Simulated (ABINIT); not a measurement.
Runs of ABINIT 10.8.3 (patched build) on LiO. It takes space group P4/mmm (No. 123, tetragonal). Conventional cell: a = 2.672 Å, b = 2.672 Å, c = 2.132 Å, α = 90.00°, β = 90.00°, γ = 90.00°. O (site symmetry 4/mmm) is surrounded by 2 O at 2.13 Å and 8 Li at 2.17 Å. Li (site symmetry 4/mmm) has 2 Li at 2.13 Å and 8 O at 2.17 Å as nearest neighbours. The cell comes from a database or a generator and needn't be the stable form of this composition.

| level | k mesh | cutoff (eV) | optimiser (ionmov) | force stop (Ha/bohr) | fine-grid cutoff | gap on the mesh (eV) | pressure (GPa) | relaxed volume (Å³/atom) |
| --- | --- | --- | --- | --- | --- | --- | --- | --- |
| r2SCAN | 8 × 8 × 10 | 762 | 2 | 5e-05 | 1360.57 eV | none | 0.0 | 7.27 |
| PBE+D3 | 10 × 10 × 12 | 626 | 22 | 0.0002 | 1224.51 eV | none | 0.0 | 7.16 |
| PBE+D3(BJ) | 10 × 10 × 12 | 626 | 22 | 0.0002 | 1224.51 eV | none | 0.0 | 7.10 |
| PBE | 10 × 10 × 12 | 626 | 22 | 0.0002 | 1224.51 eV | none | 0.0 | (a) |

Alike in all rows: task relaxation of cell and atoms; potentials or basis JTH PAW PBE v2.0; no spin polarisation; cell relaxed; smearing fermi-dirac 0.05 eV.

Task: Fill in the values left out.

Result: (a) 7.45.

Caveats: an odd number of electrons without spin polarisation forces a metal; a magnetic or distorted state may lie lower; pairwise dispersion overbinds metals, which lowers pressure and volume (some runs); the PAW data sets were made with another functional, which shifts forces and pressure a little (some runs); the atomic spheres overlap (some runs).

A gap of «none» marks a metal or a gap under the smearing width.

Wall times with 2 atoms in the input: PBE+D3(BJ) cell relaxation, 1.8 min; PBE+D3 cell relaxation, 2.6 min; PBE cell relaxation, 3.2 min; r2SCAN cell relaxation, 4.7 min. They ran on one thread of Arm Neoverse V1 or Arm Neoverse V2. Launch command: `abinit run.abi > log 2>&1`. Each time covers all that its run computed. The hosts were shared with other jobs.
